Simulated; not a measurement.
Geometry optimisation: input, command and trajectory.

```yaml
crystal:
  lattice:
    - [5.1965534713, 0.0, 0.0]
    - [0.0, 5.1965534713, 0.0]
    - [0.0, 0.0, 5.1965534713]
  atoms:
    - { symbol: Al, position: [0.0, 0.0, 0.0] }
    - { symbol: Al, position: [0.5, 0.5, 0.5] }
    - { symbol: Nb, position: [0.25, 0.0, 0.5] }
    - { symbol: Nb, position: [0.75, 0.0, 0.5] }
    - { symbol: Nb, position: [0.0, 0.5, 0.25] }
    - { symbol: Nb, position: [0.0, 0.5, 0.75] }
    - { symbol: Nb, position: [0.5, 0.75, 0.0] }
    - { symbol: Nb, position: [0.5, 0.25, 0.0] }
basis:
  ecutwfc: 420
kpoints:
  mp_grid: { grid: [8, 8, 8] }
hamiltonian:
  xc: pbe
  dispersion: d3bj
scf:
  occupations: { method: gaussian, width: 0.1 }
output:
  forces: true
  stress: true
  eigenvalues: true
relax:
  adjacent_minimum: "off"
  f_tol: 0.005
  max_steps: 50
  cell: { stress_tol: 0.05 }
```

```bash
dft run input.yaml --threads 2 --pin off --max-ram 5120MiB --backend cpu --events-out ev --progress --plain --runs-dir out
```

These are results of DFT PBE+D3(BJ), scalar-relativistic, plane waves, PAW, not measurements.

Of 5 frames 5 are shown, positions in Å and forces in eV/Å; the SCF threshold varies from step to step. Steps run on the plane waves of an earlier cell, with a Pulay correction in the pressure. The basis is chosen afresh for the last frame, the zero of the energies, and at times for earlier ones too; energy and pressure step there, also at an unchanged geometry. The mark taken_back stands on steps that the optimiser undid.

```xyz
8
Lattice="5.1966 0.0000 0.0000 0.0000 5.1966 0.0000 0.0000 0.0000 5.1966" Properties=species:S:1:pos:R:3:forces:R:3 pbc="T T T" step=1 free_energy_over_end_meV_per_atom=12.67 pressure_GPa=-6.03
Al    0.0000    0.0000    0.0000    0.0000    0.0000    0.0000
Al    2.5983    2.5983    2.5983    0.0000    0.0000    0.0000
Nb    1.2991    0.0000    2.5983    0.0000    0.0000    0.0000
Nb    3.8974    0.0000    2.5983    0.0000    0.0000    0.0000
Nb    0.0000    2.5983    1.2991    0.0000    0.0000    0.0000
Nb    0.0000    2.5983    3.8974    0.0000    0.0000    0.0000
Nb    2.5983    3.8974    0.0000    0.0000    0.0000    0.0000
Nb    2.5983    1.2991    0.0000    0.0000    0.0000    0.0000
8
Lattice="4.9890 0.0000 0.0000 0.0000 4.9890 0.0000 0.0000 0.0000 4.9890" Properties=species:S:1:pos:R:3:forces:R:3 pbc="T T T" step=2 free_energy_over_end_meV_per_atom=67.34 pressure_GPa=17.09 taken_back
Al    0.0000    0.0000    0.0000    0.0000    0.0000    0.0000
Al    2.4945    2.4945    2.4945    0.0000    0.0000    0.0000
Nb    1.2473    0.0000    2.4945    0.0000    0.0000    0.0000
Nb    3.7418    0.0000    2.4945    0.0000    0.0000    0.0000
Nb    0.0000    2.4945    1.2473    0.0000    0.0000    0.0000
Nb    0.0000    2.4945    3.7418    0.0000    0.0000    0.0000
Nb    2.4945    3.7418    0.0000    0.0000    0.0000    0.0000
Nb    2.4945    1.2473    0.0000    0.0000    0.0000    0.0000
8
Lattice="5.1391 0.0000 0.0000 0.0000 5.1391 0.0000 0.0000 0.0000 5.1391" Properties=species:S:1:pos:R:3:forces:R:3 pbc="T T T" step=3 free_energy_over_end_meV_per_atom=0.05 pressure_GPa=-0.78
Al    0.0000    0.0000    0.0000    0.0000    0.0000    0.0000
Al    2.5696    2.5696    2.5696    0.0000    0.0000    0.0000
Nb    1.2848    0.0000    2.5696    0.0000    0.0000    0.0000
Nb    3.8543    0.0000    2.5696    0.0000    0.0000    0.0000
Nb    0.0000    2.5696    1.2848    0.0000    0.0000    0.0000
Nb    0.0000    2.5696    3.8543    0.0000    0.0000    0.0000
Nb    2.5696    3.8543    0.0000    0.0000    0.0000    0.0000
Nb    2.5696    1.2848    0.0000    0.0000    0.0000    0.0000
8
Lattice="5.1308 0.0000 0.0000 0.0000 5.1308 0.0000 0.0000 0.0000 5.1308" Properties=species:S:1:pos:R:3:forces:R:3 pbc="T T T" step=4 free_energy_over_end_meV_per_atom=-0.15 pressure_GPa=0.04
Al    0.0000    0.0000    0.0000    0.0000    0.0000    0.0000
Al    2.5654    2.5654    2.5654    0.0000    0.0000    0.0000
Nb    1.2827    0.0000    2.5654    0.0000    0.0000    0.0000
Nb    3.8481    0.0000    2.5654    0.0000    0.0000    0.0000
Nb    0.0000    2.5654    1.2827    0.0000    0.0000    0.0000
Nb    0.0000    2.5654    3.8481    0.0000    0.0000    0.0000
Nb    2.5654    3.8481    0.0000    0.0000    0.0000    0.0000
Nb    2.5654    1.2827    0.0000    0.0000    0.0000    0.0000
8
Lattice="5.1308 0.0000 0.0000 0.0000 5.1308 0.0000 0.0000 0.0000 5.1308" Properties=species:S:1:pos:R:3:forces:R:3 pbc="T T T" step=5 free_energy_over_end_meV_per_atom=0.00 pressure_GPa=0.04
Al    0.0000    0.0000    0.0000    0.0000    0.0000    0.0000
Al    2.5654    2.5654    2.5654    0.0000    0.0000    0.0000
Nb    1.2827    0.0000    2.5654    0.0000    0.0000    0.0000
Nb    3.8481    0.0000    2.5654    0.0000    0.0000    0.0000
Nb    0.0000    2.5654    1.2827    0.0000    0.0000    0.0000
Nb    0.0000    2.5654    3.8481    0.0000    0.0000    0.0000
Nb    2.5654    3.8481    0.0000    0.0000    0.0000    0.0000
Nb    2.5654    1.2827    0.0000    0.0000    0.0000    0.0000
```

It took 20 s on 2 threads of Intel(R) Xeon(R) 6975P-C (Granite Rapids), on a shared host, peak memory 0.55 GiB.